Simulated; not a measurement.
**Co3N under changes of volume**

One of the cells (9.547 Å³/atom); the others are scaled copies at fixed shape and fractional positions:

```
CELL_PARAMETERS angstrom
4.54167 0.00000 0.00000
-2.27084 3.93320 0.00000
0.00000 0.00000 4.27554
ATOMIC_POSITIONS crystal
Co 0.32365 0.00000 0.00000
Co 0.67635 0.67635 0.00000
Co 0.67635 0.00000 0.50000
Co 0.00000 0.32365 0.00000
Co 0.32365 0.32365 0.50000
Co 0.00000 0.67635 0.50000
N 0.33333 0.66667 0.25000
N 0.66667 0.33333 0.75000
```

The cell comes from a database or a generator and needn't be the stable form of this composition.

```yaml
Program: an electronic-structure code
Functional: PBE
Potentials_or_basis: built-in PAW
Cutoff: "420 eV (not typed: the program's choice for these potentials)"
k_mesh: 7 × 7 × 6
Occupations: fermi-dirac, width 0.05 eV
Spin: collinear spin, ferromagnetic start
Starting_moments: "[2.0, 2.0, 2.0, 2.0, 2.0, 2.0, 0.0, 0.0] μB"
```

| volume (Å³/atom) | energy over the lowest point (meV/atom) | pressure (GPa) | moment (μB per cell) | largest force (eV/Å) |
| --- | --- | --- | --- | --- |
| 8.974 | 35.75 | 19.2 | 4.62 | 0.129 |
| 9.165 | 16.90 | 12.7 | 4.96 | 0.032 |
| 9.356 | ? | ? | ? | ? |
| 9.547 | 0.00 | 1.8 | 5.60 | 0.133 |
| 9.738 | 0.67 | -2.9 | 5.85 | 0.210 |
| 9.929 | 6.70 | -7.0 | 6.06 | 0.281 |
| 10.120 | 17.48 | -10.8 | 6.27 | 0.345 |

Q: What does the run at 9.356 Å³/atom give?

A: Energy over the lowest point 5.22 meV/atom; pressure 7.0 GPa; moment 5.31 μB per cell; largest force 0.054 eV/Å.

Worked out: A Birch-Murnaghan fit of order 3 (a polynomial in V^(-2/3)) to the other rows has its minimum at 9.62 Å³/atom with B0 = V·E''(V) = 239 GPa and B' = 4.0 at fixed shape and positions, which overstates the stiffness. It gives 5.20 meV/atom at 9.356 Å³/atom, against the run's 5.22, and -dE/dV = 7.0 GPa, against 7.0. A parabola through the other rows of the moment, of slope 1.61 μB per Å³/atom there, gives 5.30 μB, against the run's 5.31.

Energies are extrapolated to zero smearing.

Run times: 7 timed runs behind this (PBE single point; inputs of 8 atoms) took 12 to 15 s of wall time each (median 13 s), on 4 threads of Intel Xeon Platinum 8375C (Ice Lake). Launch command: `dft run input.yaml --threads 4 --pin off --max-ram 10240MiB --backend cpu --events-out ev --progress --plain --runs-dir out`. The hosts were shared with other jobs. The program was a development build.
